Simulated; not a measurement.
# K2Se (Fm-3m): elasticity against pressure

```xyz
3
Lattice="0.0000 3.8048 3.8048 3.8048 0.0000 3.8048 3.8048 3.8048 0.0000" Properties=species:S:1:pos:R:3 pbc="T T T"
K     1.9024    1.9024    1.9024
K     5.7073    5.7073    5.7073
Se    0.0000    0.0000    0.0000
```

This is the zero-pressure cell. At each pressure cell and atoms are relaxed in this structure, and the constants are slopes of the stress at strains of ±0.005 with relaxed ions (the coefficients that govern stability under load). Level: PBEsol, PAW on the program's default frozen-core files (fitted under PBE), scalar-relativistic; k mesh 6×6×6, strains of ±0.005, fixed occupations, cutoff 420 eV. P is the pressure of the relaxed cell, less that of this one.

| P (GPa) | V/V₀ | C11 (GPa) | C12 (GPa) | C44 (GPa) |
| --- | --- | --- | --- | --- |
| 0.00 | 1.0000 | 30.8 | 10.8 | 8.0 |
| 1.03 | 0.9488 | 34.9 | 15.4 | 8.3 |
| 1.99 | 0.9112 | 38.5 | 19.6 | 8.2 |
| 3.97 | 0.8524 | 45.1 | 27.9 | 7.3 |
| 6.98 | ? | ? | ? | ? |
| 9.99 | 0.7431 | 62.2 | 52.2 | 1.3 |
| 14.98 | 0.6871 | 74.5 | 71.5 | -5.8 |

Q: Does the bulk modulus from the constants agree with the pressure-volume curve?

A: A third-order Birch-Murnaghan fit to the volumes shown (F against f, f = [(V₀/V)^(2/3) − 1]/2) gives B₀ = 17.5 GPa and B′ = 4.4. Its −V dP/dV stands beside (C11 + 2C12)/3:

| P (GPa) | from P(V) | from the constants |
| --- | --- | --- |
| 0.00 | 17.5 | 17.4 |
| 1.03 | 21.9 | 21.9 |
| 1.99 | 25.8 | 25.9 |
| 3.97 | 33.5 | 33.7 |
| 9.99 | 55.7 | 55.6 |
| 14.98 | 73.4 | 72.5 |

Q: What are the pressure derivatives at zero pressure?

A: Slopes at V₀ of quadratic fits in −ln(V/V₀) through the first four rows shown, divided by B₀: dC11/dP = 4.1, dC12/dP = 4.4, dC44/dP = 0.6. The mean slopes up to 2.0 GPa are 3.8, 4.4, 0.1; curvature and scatter of the constants part the two. The combination (dC11/dP + 2 dC12/dP)/3 = 4.3 stands against B′.

Q: Fill the row at 6.98 GPa.

A: Cubic fits in −ln(V/V₀) through all rows shown give C11 = 54.1, C12 = 40.3, C44 = 4.7 GPa. Computed: V/V₀ = 0.7891, C11 (GPa) = 54.1, C12 (GPa) = 40.3, C44 (GPa) = 4.7.

Q: Does a shear stiffness soften?

A: C44 goes from 8.0 to -5.8 GPa, through a maximum of 8.3 near 1 GPa; (C11 − C12)/2 goes from 10.0 to 1.5 GPa. The lattice turns mechanically unstable between 10.0 and 15.0 GPa, where the matrix gains a negative eigenvalue.

Limits of these numbers: no other phase was computed; many crystals of this kind change structure within this range, and rows or crossings beyond such a change describe a metastable lattice; frozen-core PAW files fitted under PBE, their cores solved anew for the functional of the run; phonons weren't checked at these pressures.

Wall times with 3 atoms in the input: PBEsol relaxation (7 runs), 3.4 to 8.7 s each; PBEsol elastic-constant run (7 runs), 16 to 23 s each. They ran on one thread of Intel Xeon 6975P-C (Granite Rapids). Launch command: `dft run input.yaml --threads 1 --pin off --max-ram 3072MiB --backend cpu --events-out ev --progress --plain --runs-dir out`. The times give a sense of scale, and aren't a controlled comparison. The hosts were shared with other jobs. The program was a development build.
